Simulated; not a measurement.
## NiI2: equation of state with r2SCAN

Crystal: NiI2.

```
CELL_PARAMETERS angstrom
1.94600 1.12352 6.54467
-1.94600 1.12352 6.54467
0.00000 -2.24705 6.54467
ATOMIC_POSITIONS crystal
I 0.75000 0.75000 0.75000
I 0.25000 0.25000 0.25000
Ni 0.00000 0.00000 0.00000
```

* Program: an electronic-structure code
* Task: equation of state
* Functional: r2SCAN
* Potentials or basis: built-in PAW
* Cutoff: 500 eV
* Density cutoff: 2000 eV
* k mesh: 8 × 8 × 8
* Occupations: fermi-dirac, width 0.05 eV
* Spin: collinear spin, ferromagnetic start
* Starting moments: [0.0, 0.0, 1.0] μB

```json
{
 "Equilibrium volume": "28.71 Å³/atom",
 "Bulk modulus at fixed shape and positions": "44 GPa",
 "Pressure derivative of the bulk modulus": "4.6"
}
```

Energy against volume, from the lowest point:
| volume (Å³/atom) | energy (meV/atom) |
| --- | --- |
| 26.901 | 17.36 |
| 27.473 | 7.77 |
| 28.046 | 2.12 |
| 28.618 | 0.00 |
| 29.191 | 1.04 |
| 29.763 | 4.89 |
| 30.335 | 11.28 |

All runs of the series together: 6.3 min on 2 threads of Arm Neoverse V2 (shared host).

Caveat: the magnetic or orbital state may not be the lowest; the cell was scaled at fixed shape and fractional positions, which overstates the stiffness of a crystal with free parameters, most of all of layers and chains; the PAW data sets were made with another functional, which shifts forces and pressure a little. Spin-orbit coupling is left out, which matters for the levels of I.
